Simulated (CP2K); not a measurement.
Au:

```
CELL_PARAMETERS angstrom
2.87792 0.00000 0.00000
1.43896 2.49236 0.00000
1.43896 0.83079 2.34982
ATOMIC_POSITIONS crystal
Au 0.00000 0.00000 0.00000
```

* Program: CP2K 2026.2
* Task: relaxation of cell and atoms
* Functional: revPBE
* Dispersion: D4
* Potentials or basis: POTENTIAL_UZH Au GTH-PBE-q11; TZVP-MOLOPT-PBE-GTH basis
* Density cutoff: 6803 eV
* k mesh: 11 × 11 × 11
* Occupations: fermi-dirac, width 0.05 eV
* Spin: no spin polarisation

At the start: pressure 7.9 GPa; volume 16.85 Å³/atom.

Task: How do energy, volume and symmetry change on relaxing?

Result: Over 6 steps the energy falls by 17.1 meV/atom and the volume is 17.60 Å³/atom (+4.4 %); space group Fm-3m (No. 225, to 0.05 Å).

Step by step:
```csv
step,energy change (eV),largest force (eV/Å),volume (Å³)
1,0.0000,0.0000,16.85
2,-0.0032,0.0000,16.92
3,-0.0171,0.0000,17.54
4,-0.0171,0.0000,17.59
5,-0.0171,0.0000,17.60
6,-0.0171,0.0000,17.60
```

Final structure:
```
Au
1.0
     2.91069    0.00000    0.00000
     1.43895    2.53019    0.00000
     1.43895    0.83077    2.38994
Au
1
Direct
  0.00000 0.00000 0.00000
```

Caveat: with these potentials and basis sets, volumes of gold and of layered tellurides can stand 1.5 % and more from those of plane-wave programs; the potentials were made for another functional, which shifts forces and pressure; the basis of atomic orbitals isn't converged, which shifts pressures, moduli and gaps; the run breaks the cell's symmetry a little; pairwise dispersion overbinds metals, which lowers pressure and volume.

Cost: the revPBE+D4 cell relaxation behind this took 9.3 min on one thread of Arm Neoverse V1. Launch command: `OMP_NUM_THREADS=1 cp2k.psmp -i au_vcrelax.inp -o au_vcrelax.out`. The host was shared with other jobs.
